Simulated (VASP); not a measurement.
# GaHO2 (Pmn2_1) in VASP: equation of state

How stiff is GaHO2 in PBE, and what volume does it want? The cell is scaled to several volumes.

Program: VASP 6.6.1. These are calculated values, not measurements. Logs are shortened: lines on timing, memory, paths and dates and some standing lists are left out, and cuts for length are marked.

### Step 1. Starting point

The structure is orthorhombic, space group Pmn2_1 (No. 31). Conventional cell: a = 2.965 Å, b = 4.334 Å, c = 4.900 Å, α = 90.00°, β = 90.00°, γ = 90.00°. Ga (site symmetry m) is surrounded by 6 O at 1.94 to 2.11 Å. O (site symmetry m) is surrounded by 1 H at 1.53 Å. Around O (site symmetry m) lie 1 H at 1.02 Å. H (site symmetry m) is surrounded by 1 O at 1.02 Å.

The cell comes from a database or a generator and needn't be the stable form of this composition.

### Step 2. Equation of state, PBE, 7.40 Å³/atom (volume scaled by 0.94)

File INCAR:

```
  PREC = Accurate
  ENCUT = 520
  EDIFF = 1E-7
  ISMEAR = -1
  SIGMA = 0.05
  LREAL = F
  LASPH = T
  NELM = 60
  ALGO = Normal
  ISIF = 2
  LWAVE = F
  LCHARG = F
  GGA = PE
  NBANDS = 36
```

File KPOINTS:

```
regular mesh
0
Gamma
  9 6 6
```

File POSCAR:

```
GaHO2
1.0
    2.9041329645      0.0000000000      0.0000000000
    0.0000000000      4.2450908475      0.0000000000
    0.0000000000      0.0000000000      4.8000399650
Ga O H
2 4 2
Direct
    0.0000000000      0.7752454800      0.0012510600
    0.5000000000      0.2247545200      0.5012510600
    0.5000000000      0.0088000100      0.8502560500
    0.0000000000      0.9911999900      0.3502560500
    0.5000000000      0.4950440100      0.1430453400
    0.0000000000      0.5049559900      0.6430453400
    0.0000000000      0.6949349600      0.5187475500
    0.5000000000      0.3050650400      0.0187475500
```

Potentials or basis: VASP PAW PBE potentials, release 64 (Ga_d, O, H).

The run is started by

```
cat potpaw_PBE.64/Ga_d/POTCAR potpaw_PBE.64/O/POTCAR potpaw_PBE.64/H/POTCAR > POTCAR
mpirun -np 1 vasp_std > vasp.out
```

OUTCAR:

```text
PREC = Accurate
   ENCUT = 520
   EDIFF = 1E-7
   ISMEAR = -1
   LREAL = F
   LASPH = T
   NELM = 60
   ISIF = 2
   GGA = PE

 Found     80 irreducible k-points:

 Following reciprocal coordinates:
            Coordinates               Weight
  0.000000  0.000000  0.000000      1.000000
  0.111111  0.000000  0.000000      2.000000
  0.222222  0.000000  0.000000      2.000000
  0.333333  0.000000  0.000000      2.000000
  0.444444  0.000000  0.000000      2.000000
  0.000000  0.166667  0.000000      2.000000
   k-points           NKPTS =     80   k-points in BZ     NKDIM =     80   number of bands    NBANDS=     36
   number of dos      NEDOS =    301   number of ions     NIONS =      8
   total plane-waves  NPLWV =  27648
   dimension x,y,z NGX =    24 NGY =   32 NGZ =   36
   dimension x,y,z NGXF=    48 NGYF=   64 NGZF=   72
   ions per type =               2   4   2
   NGX,Y,Z   is equivalent  to a cutoff of  13.74, 12.53, 12.47 a.u.
   NGXF,Y,Z  is equivalent  to a cutoff of  27.48, 25.06, 24.94 a.u.
 SYSTEM =  unknown system
   PREC   = accura    normal or accurate (medium, high low for compatibility)
   ISTART =      0    job   : 0-new  1-cont  2-samecut
   ICHARG =      2    charge: 1-file 2-atom 10-const
   ISPIN  =      1    spin polarized calculation?
   LNONCOLLINEAR =      F non collinear calculations
   LSORBIT =      F    spin-orbit coupling
   LASPH  =      T    aspherical Exc in radial PAW
   ENCUT  =  520.0 eV  38.22 Ry    6.18 a.u.   5.40  7.89  8.92*2*pi/ulx,y,z
   NELM   =     60;   NELMIN=  2; NELMDL= -5     # of ELM steps
   EDIFF  = 0.1E-06   stopping-criterion for ELM
   LREAL  =      F    real-space projection
   EDIFFG = 0.1E-05   stopping-criterion for IOM
   NSW    =      0    number of steps for IOM
   IBRION =     -1    ionic relax: 0-MD 1-quasi-New 2-CG
   NFREE  =      0    steps in history (QN), initial steepest desc. (CG)
   ISIF   =      2    stress and relaxation
   ISYM   =      2    0-nonsym 1-usesym 2-fastsym
   POTIM  = 0.5000    time-step for ionic-motion
   TEBEG  =    0.0;   TEEND  =   0.0 temperature during run
   PSTRESS=    0.0 pullay stress
   NELECT =      52.0000    total number of electrons
   NUPDOWN=      -1.0000    fix difference up-down
   EMIN   =  10.00;   EMAX   =-10.00  energy-range for DOS
   EFERMI =   0.00;   METHOD = LEGACY
   ISMEAR =    -1;   SIGMA  =   0.05  broadening in eV -4-tet -1-fermi 0-gaus
   EFERMI_NEDOS =   21; number of points for ismear=-14 and -15
   IALGO  =     38    algorithm
   IMIX   =      4    mixing-type and parameters
     AMIX     =   0.40;   BMIX     =  1.00
     AMIX_MAG =   1.60;   BMIX_MAG =  1.00
  volume/ion in A,a.u.               =       7.40        49.92
  Fermi-wavevector in a.u.,A,eV,Ry     =   1.568050  2.963184 33.453732  2.458780
  Thomas-Fermi vector in A             =   2.670139
   LORBIT       =      0    0 simple, 1 ext, 2 COOP (PROOUT), +10 PAW based schemes
   GGA     = PE    functional components
   LHFCALC =     F    Hartree Fock is set to
   AEXX    =    0.0000 exact exchange contribution
   IVDW    =     0    specifies the selected vdW correction
   LEPSILON=     F    determine dielectric tensor
   LRPA    =     F    only Hartree local field effects (RPA)
 non-spin polarized calculation
  energy-cutoff  :      520.00
  volume of cell :       59.18
 maximum number of plane-waves:      1622
 NGX is ok and might be reduce to    24
   NGX = 11   NGY = 15   NGZ = 17

 number of electron      52.0000016 magnetization

 Free energy of the ion-electron system (eV)
  ---------------------------------------------------
  ext. energy  EPLUGINS =         0.00000000
  ---------------------------------------------------
  free energy    TOTEN  =       -44.15279645 eV

  energy without entropy =      -44.15279645  energy(sigma->0) =      -44.15279645

 E-fermi :   5.2824     XC(G=0): -12.1061

 val. band max:        4.2043540478   @ k =   0.0000   0.0000   0.0000
 cond. band min:       8.3055032250   @ k =   0.0000   0.0000   0.0000
 fundamental gap:      4.1011491772
 Fermi energy:         5.2823805521

 k-point     1 :       0.0000    0.0000    0.0000
  band No.  band energies     occupation
      1     -15.8256      2.00000
      2     -14.2277      2.00000
      3     -12.7557      2.00000
      4     -12.6880      2.00000
      5      -8.3529      2.00000
      6      -8.1294      2.00000
[... 28 lines left out ...]
     35      18.5367      0.00000
     36      19.1150      0.00000

 k-point     2 :       0.1111    0.0000    0.0000
  band No.  band energies     occupation
      1     -15.7245      2.00000
      2     -14.2084      2.00000
      3     -12.7594      2.00000
      4     -12.6829      2.00000
      5      -8.3144      2.00000
      6      -8.1080      2.00000
[... 28 lines left out ...]
     35      18.3554      0.00000
     36      19.0115      0.00000

 k-point     3 :       0.2222    0.0000    0.0000
  band No.  band energies     occupation
      1     -15.4417      2.00000
      2     -14.1748      2.00000
      3     -12.7661      2.00000
      4     -12.6738      2.00000
      5      -8.2131      2.00000
      6      -8.0470      2.00000
[... 28 lines left out ...]
     35      17.8168      0.00000
     36      18.8906      0.00000

 k-point     4 :       0.3333    0.0000    0.0000
  band No.  band energies     occupation
      1     -15.0428      2.00000
      2     -14.1918      2.00000
      3     -12.7648      2.00000
      4     -12.6772      2.00000
      5      -8.0998      2.00000
      6      -7.9857      2.00000
[... 28 lines left out ...]
     35      17.8441      0.00000
     36      18.8273      0.00000

 k-point     5 :       0.4444    0.0000    0.0000
  band No.  band energies     occupation
      1     -14.6352      2.00000
      2     -14.3339      2.00000
      3     -12.7436      2.00000
      4     -12.7056      2.00000
      5      -8.0202      2.00000
      6      -7.9733      2.00000
[... 28 lines left out ...]
     35      17.7068      0.00000
     36      18.5237      0.00000

 k-point     6 :       0.0000    0.1667    0.0000
  band No.  band energies     occupation
      1     -15.7056      2.00000
      2     -14.2015      2.00000
      3     -13.0001      2.00000
      4     -12.7216      2.00000
      5      -8.2878      2.00000
      6      -8.0850      2.00000
[... 28 lines left out ...]
     35      18.4124      0.00000
     36      18.9901      0.00000

 [... further k-points ...]
[... 5 lines left out ...]
  --------------------------------------------------------------------------------------
  -------------------------------------------------------------------------------------
  Total        8.7871957      9.3384387      8.8782868      0.0000000      0.0000000      0.0000000
  in kB      237.9099160    252.8346070    240.3761721      0.0000000      0.0000000      0.0000000
  external PRESSURE =     243.7068984 kB  Pullay stress =       0.0000000 kB

 VOLUME and BASIS-vectors are now :
 -----------------------------------------------------------------------------
  energy-cutoff  :      520.00
  volume of cell :       59.18
      direct lattice vectors                 reciprocal lattice vectors
     2.904132965  0.000000000  0.000000000     0.344336851  0.000000000  0.000000000
     0.000000000  4.245090848  0.000000000     0.000000000  0.235566219  0.000000000
     0.000000000  0.000000000  4.800039965     0.000000000  0.000000000  0.208331599

 POSITION                                       TOTAL-FORCE (eV/Angst)
 -----------------------------------------------------------------------------------
      0.00000      3.29099      0.00601         0.000000     -0.190147     -0.053558
      1.45207      0.95410      2.40603         0.000000      0.190147     -0.053558
      1.45207      0.03736      4.08126         0.000000      0.284642     -0.038813
      0.00000      4.20773      1.68124         0.000000     -0.284642     -0.038813
      1.45207      2.10151      0.68662         0.000000      0.489336      0.678262
      0.00000      2.14358      3.08664         0.000000     -0.489336      0.678262
      0.00000      2.95006      2.49001         0.000000      0.785053     -0.585891
      1.45207      1.29503      0.08999         0.000000     -0.785053     -0.585891
 -----------------------------------------------------------------------------------
    total drift:                                0.000000      0.000000      0.001124

  FREE ENERGIE OF THE ION-ELECTRON SYSTEM (eV)
  ---------------------------------------------------
  free  energy   TOTEN  =       -44.1527964529 eV

  energy  without entropy=      -44.1527964528  energy(sigma->0) =      -44.15279645
```

It took 69 s on 1 thread of Intel Xeon 6975P-C (Granite Rapids), shared host; peak memory 0.27 GiB.

What came out:

- Free energy: -44.1528 eV
- Pressure: 24.4 GPa
- Largest force: 0.980 eV/Å
- Band gap on the k mesh: 4.10 eV, direct

### Step 3. Equation of state, PBE, 7.55 Å³/atom (volume scaled by 0.96)

File INCAR:

```
ALGO = Normal
EDIFF = 1E-7
ENCUT = 520
GGA = PE
ISIF = 2
ISMEAR = -1
LASPH = True
LCHARG = False
LREAL = False
LWAVE = False
NBANDS = 36
NELM = 80
PREC = Accurate
SIGMA = 0.05
```

File KPOINTS:

```
k-points
0
Gamma
  9 6 6
```

Edit POSCAR of step 2 so:

```diff
@@ -2,5 +2,5 @@
 1.0
-    2.9041329645      0.0000000000      0.0000000000
-    0.0000000000      4.2450908475      0.0000000000
-    0.0000000000      0.0000000000      4.8000399650
+    2.9245852790      0.0000000000      0.0000000000
+    0.0000000000      4.2749868385      0.0000000000
+    0.0000000000      0.0000000000      4.8338441771
 Ga O H
```

Potentials or basis: VASP PAW PBE potentials, release 64 (Ga_d, O, H).

The run is started by

```
cat potpaw_PBE.64/Ga_d/POTCAR potpaw_PBE.64/O/POTCAR potpaw_PBE.64/H/POTCAR > POTCAR
mpirun -np 1 vasp_std > vasp.out
```

Wall time 68 s (1 thread of Intel Xeon 6975P-C (Granite Rapids), shared host); peak memory 0.27 GiB.

Results (log left out):

```yaml
Free_energy: -44.3237 eV
Pressure: 18.6 GPa
Largest_force: 0.745 eV/Å
Band_gap_on_the_k_mesh: 3.86 eV, direct
```

### Step 4. Equation of state, PBE, 7.71 Å³/atom (volume scaled by 0.98)

File INCAR:

```
SYSTEM = GaHO2
PREC = Accurate
ENCUT = 520
EDIFF = 1E-7
ISMEAR = -1
SIGMA = 0.05
LREAL = .FALSE.
LASPH = .TRUE.
NELM = 60
ALGO = Normal
ISIF = 2
LWAVE = .FALSE.
LCHARG = .FALSE.
GGA = PE
NBANDS = 36
```

File KPOINTS:

```
Automatic mesh
0
G
  9 6 6
  0 0 0
```

Edit POSCAR of step 3 so:

```diff
@@ -2,5 +2,5 @@
 1.0
-    2.9245852790      0.0000000000      0.0000000000
-    0.0000000000      4.2749868385      0.0000000000
-    0.0000000000      0.0000000000      4.8338441771
+    2.9447554700      0.0000000000      0.0000000000
+    0.0000000000      4.3044704380      0.0000000000
+    0.0000000000      0.0000000000      4.8671820869
 Ga O H
```

The run is started by

```
cat potpaw_PBE.64/Ga_d/POTCAR potpaw_PBE.64/O/POTCAR potpaw_PBE.64/H/POTCAR > POTCAR
mpirun -np 1 vasp_std > vasp.out
```

Run time: 68 s. Hardware: 1 thread of Intel Xeon 6975P-C (Granite Rapids), shared host; peak memory 0.27 GiB.

The run converged. Its results:

| Item | Value |
| --- | --- |
| Free energy | -44.4513 eV |
| Pressure | 13.3 GPa |
| Largest force | 0.524 eV/Å |
| Band gap on the k mesh | 3.63 eV, direct |

### Step 5. Equation of state, PBE, 8.03 Å³/atom (volume scaled by 1.02)

File INCAR:

```
PREC = Accurate
ENCUT = 520
EDIFF = 1E-7
ISMEAR = -1
SIGMA = 0.05
LREAL = False
LASPH = True
NELM = 80
ALGO = Normal
ISIF = 2
LWAVE = False
LCHARG = False
GGA = PE
NBANDS = 36
```

File KPOINTS:

```
regular mesh
0
Gamma
  9 6 6
```

Edit POSCAR of step 4 so:

```diff
@@ -2,5 +2,5 @@
 1.0
-    2.9447554700      0.0000000000      0.0000000000
-    0.0000000000      4.3044704380      0.0000000000
-    0.0000000000      0.0000000000      4.8671820869
+    2.9842871062      0.0000000000      0.0000000000
+    0.0000000000      4.3622554600      0.0000000000
+    0.0000000000      0.0000000000      4.9325211868
 Ga O H
```

The run is started by

```
cat potpaw_PBE.64/Ga_d/POTCAR potpaw_PBE.64/O/POTCAR potpaw_PBE.64/H/POTCAR > POTCAR
mpirun -np 1 vasp_std > vasp.out
```

Run time: 72 s. Hardware: 1 thread of Intel Xeon 6975P-C (Granite Rapids), shared host; peak memory 0.28 GiB.

Results (log left out):

```
Free energy            : -44.5926 eV
Pressure               : 4.3 GPa
Largest force          : 0.118 eV/Å
Band gap on the k mesh : 3.19 eV, direct
```

### Step 6. Equation of state, PBE, 8.18 Å³/atom (volume scaled by 1.04)

File INCAR:

```
ALGO = Normal
EDIFF = 1E-7
ENCUT = 520
GGA = PE
ISIF = 2
ISMEAR = -1
LASPH = True
LCHARG = False
LREAL = False
LWAVE = False
NBANDS = 36
NELM = 80
PREC = Accurate
SIGMA = 0.05
```

File KPOINTS:

```
k-points
0
Gamma
  9 6 6
```

Edit POSCAR of step 5 so:

```diff
@@ -2,5 +2,5 @@
 1.0
-    2.9842871062      0.0000000000      0.0000000000
-    0.0000000000      4.3622554600      0.0000000000
-    0.0000000000      0.0000000000      4.9325211868
+    3.0036661369      0.0000000000      0.0000000000
+    0.0000000000      4.3905825879      0.0000000000
+    0.0000000000      0.0000000000      4.9645514426
 Ga O H
```

Potentials or basis: VASP PAW PBE potentials, release 64 (Ga_d, O, H).

The run is started by

```
cat potpaw_PBE.64/Ga_d/POTCAR potpaw_PBE.64/O/POTCAR potpaw_PBE.64/H/POTCAR > POTCAR
mpirun -np 1 vasp_std > vasp.out
```

Run time: 77 s. Hardware: 1 thread of Intel Xeon 6975P-C (Granite Rapids), shared host; peak memory 0.27 GiB.

It converged, with:

- Free energy: -44.6137 eV
- Pressure: 0.5 GPa
- Largest force: 0.146 eV/Å
- Band gap on the k mesh: 2.99 eV, direct

(Continued in part 2 of 2.)
